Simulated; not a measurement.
Moments of VClO against volume

Level of theory: DFT PBE+U, scalar-relativistic, plane waves, PAW.

```
V Cl O
1.0
     3.30000    0.00000    0.00000
     0.00000    3.78000    0.00000
     0.00000    0.00000    7.91000
V Cl O
2 2 2
Direct
  0.00000 0.50000 0.11480
  0.50000 0.00000 0.88520
  0.50000 0.50000 0.32790
  0.00000 0.00000 0.67210
  0.50000 0.50000 0.95420
  0.00000 0.00000 0.04580
```

```
plane-wave cutoff                                : 420 eV
Γ-centred k-mesh                                 : 8×8×4
occupation rule                                  : Gaussian smearing, 0.02 eV
U_eff on Löwdin-orthogonalised atomic d orbitals : V 3.25 eV
list of starting moments (μB, in atom order)     : 2 2 0 0 0 0
check for lower electronic states after the SCF  : on
```

The cell is scaled evenly at fixed fractional positions, V₀ being the volume of the cell shown; start: ferromagnetic. The states are those that the runs reached from these starts; a lower one can exist. Energies are extrapolated to zero smearing.

Site moments are spin moments in atom-centred spheres that scale with the neighbour distance.

```json
{"V/V₀": "1.000", "E above lowest (meV/atom)": "14.3", "P (GPa)": "5.8", "cell moment (μB)": "4.00", "site moments (μB)": "V +1.53 (×2)"}
{"V/V₀": "1.040", "E above lowest (meV/atom)": "0.0", "P (GPa)": "1.3", "cell moment (μB)": "4.00", "site moments (μB)": "V +1.56 (×2)"}
{"V/V₀": "1.100", "E above lowest (meV/atom)": "9.2", "P (GPa)": "-4.0", "cell moment (μB)": "4.00", "site moments (μB)": "V +1.60 (×2)"}
{"V/V₀": "1.180", "E above lowest (meV/atom)": "?", "P (GPa)": "?", "cell moment (μB)": "?", "site moments (μB)": "?"}
```

Fill in the withheld rows.

The withheld rows:

```tsv
V/V₀	E above lowest (meV/atom)	P (GPa)	cell moment (μB)	site moments (μB)
1.180	64.2	-9.0	4.00	V +1.64 (×2)
```

Cost: 4 runs of about 18 core-minutes in all, on Arm Neoverse V2 (shared hosts).